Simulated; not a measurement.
# Tl9SbTe6 (I4) by several functionals

All numbers come from a PAW code. No magnetic order and no zero-point or thermal motion.

Structure: Tl9SbTe6 (I4) from a database structure, at its r2SCAN+rVV10 minimum. The symmetry is I4 (No. 79, tetragonal); conventional cell a = 8.847 Å, c = 13.174 Å, 32.22 Å³ an atom. Tl is surrounded by 5 Te at 3.18–3.59 Å; Tl is surrounded by 5 Te at 3.17–3.68 Å; Tl is surrounded by 6 Te at 3.33–3.55 Å; Sb is surrounded by 6 Te at 2.94–3.35 Å; Te is surrounded by 1 Sb at 2.94 Å and 9 Tl at 3.55–3.68 Å; Te is surrounded by 1 Sb at 3.15 Å and 7 Tl at 3.17–3.57 Å; Te is surrounded by 9 Tl at 3.33–3.56 Å and 1 Sb at 3.35 Å.

```cif
data_structure
_symmetry_space_group_name_H-M 'P 1'
_symmetry_Int_Tables_number 1
_cell_length_a 9.0842
_cell_length_b 9.0842
_cell_length_c 9.0842
_cell_angle_alpha 121.723
_cell_angle_beta 121.723
_cell_angle_gamma 87.040
_cell_volume 515.52
loop_
_atom_site_label
_atom_site_type_symbol
_atom_site_fract_x
_atom_site_fract_y
_atom_site_fract_z
_atom_site_occupancy
Tl1 Tl 0.80289 0.01166 0.51113 1
Tl2 Tl 0.98108 0.47942 0.79415 1
Tl3 Tl 0.99501 0.99501 0.00000 1
Tl4 Tl 0.68527 0.18693 0.20585 1
Tl5 Tl 0.50052 0.29176 0.48887 1
Tl6 Tl 0.29176 0.80289 0.79124 1
Tl7 Tl 0.47942 0.68527 0.49834 1
Tl8 Tl 0.18693 0.98108 0.50166 1
Tl9 Tl 0.01166 0.50052 0.20876 1
Sb1 Sb 0.50211 0.50211 0.00000 1
Te1 Te 0.72519 0.72519 0.00000 1
Te2 Te 0.81496 0.64298 0.47268 1
Te3 Te 0.64298 0.17029 0.82801 1
Te4 Te 0.24779 0.24779 0.00000 1
Te5 Te 0.34228 0.81496 0.17199 1
Te6 Te 0.17029 0.34228 0.52732 1
```

On this one geometry the levels give:

| level | k mesh | gap (eV) | kind | edges | least direct gap (eV) |
| --- | --- | --- | --- | --- | --- |
| PBE+SOC | 4×4×4 | 0.26 | indirect | (0.073, 0.070, -0.070) → (-0.023, 0.023, 0.263) | 0.48 |
| r2SCAN | 4×4×4 | 0.69 | indirect | Γ–M (0.10) → (-0.023, 0.023, 0.263) | 0.89 |
| HSE06 | 2×2×2 | 0.74 | indirect | (0.073, 0.070, -0.070) → (-0.023, 0.023, 0.263) | 0.97 |
| PBE0 | 2×2×2 | 1.19 | indirect | (0.073, 0.070, -0.070) → (-0.023, 0.023, 0.263) | 1.43 |

PBE+SOC: smearing of 0.02 eV; the others have fixed occupations.
Wave cutoffs: 420 eV, 500 eV (r2SCAN).
Points off the special ones are mesh points or PBE's searched band edges, reused at the other levels. PBE's own run along the path (0.50 eV) came before the search for the edges and missed one, so it isn't listed.

With HSE06 the valence top lies at k = (0.073, 0.070, -0.070) and the conduction bottom at k = (-0.023, 0.023, 0.263), 0.74 eV higher; the smallest vertical gap, at Γ, is 0.97 eV.

All these functionals give a gap of the same kind, indirect.

Only the levels marked +SOC include spin-orbit coupling.

Coordinates of k points refer to the reciprocal vectors of the primitive cell of the runs.

The meshes of the hybrids are coarse, so their gaps aren't converged to the digits shown.

Timing: 7 timed runs behind this (inputs of 16 atoms) needed 22 s to 4.3 min of wall time each (median 74 s), on one NVIDIA H100 GPU, with 2 threads of AMD EPYC 7R13 (Zen 3). For example: PBE band structure, 22 s; r2SCAN single point, 41 s; PBE0 single point, 2.5 min; HSE06 single point, 4.1 min; r2SCAN+rVV10 relaxation, 4.3 min. This isn't a like-for-like benchmark. The hosts were shared, and the program was a development build.
